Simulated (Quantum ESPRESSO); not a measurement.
**InRh under changes of volume**

One of the cells (16.323 Å³/atom); the others are scaled copies at fixed shape and fractional positions:

```
In Rh
1.0
     3.19600    0.00000    0.00000
     0.00000    3.19600    0.00000
     0.00000    0.00000    3.19600
In Rh
1 1
Direct
  0.50000 0.50000 0.50000
  0.00000 0.00000 0.00000
```

```yaml
Program: Quantum ESPRESSO 7.5
Functional: PBE
Potentials_or_basis: SSSP 1.3 efficiency PBE
Cutoff: 816 eV
Density_cutoff: 5987 eV
k_mesh: 8 × 8 × 8
Occupations: fermi-dirac, width 0.05 eV
Spin: no spin polarisation
```

```csv
volume (Å³/atom),energy over the lowest point (meV/atom),pressure (GPa)
15.343,?,?
15.670,53.64,14.1
15.996,28.58,9.7
16.323,11.87,5.9
16.649,2.62,2.4
16.976,0.00,-0.6
17.302,3.28,-3.3
```

Task: What does the run at 15.343 Å³/atom give?

Result: Energy over the lowest point 88.09 meV/atom; pressure 18.9 GPa.

Worked out: A Birch-Murnaghan fit of order 3 (a polynomial in V^(-2/3)) to the other rows has its minimum at 16.95 Å³/atom with B0 = V·E''(V) = 151 GPa and B' = 5.1. It gives 88.21 meV/atom at 15.343 Å³/atom, against the run's 88.09, and -dE/dV = 19.4 GPa, against 18.9.

Energies are extrapolated to zero smearing.

Timing: 7 timed runs behind this (PBE single point; inputs of 2 atoms) took 28 to 33 s of wall time each (median 32 s), on one thread of Arm Neoverse N1. Launch command: `OMP_NUM_THREADS=1 pw.x -in pw.in > pw.out`. The hosts were shared with other jobs, which can slow a run.
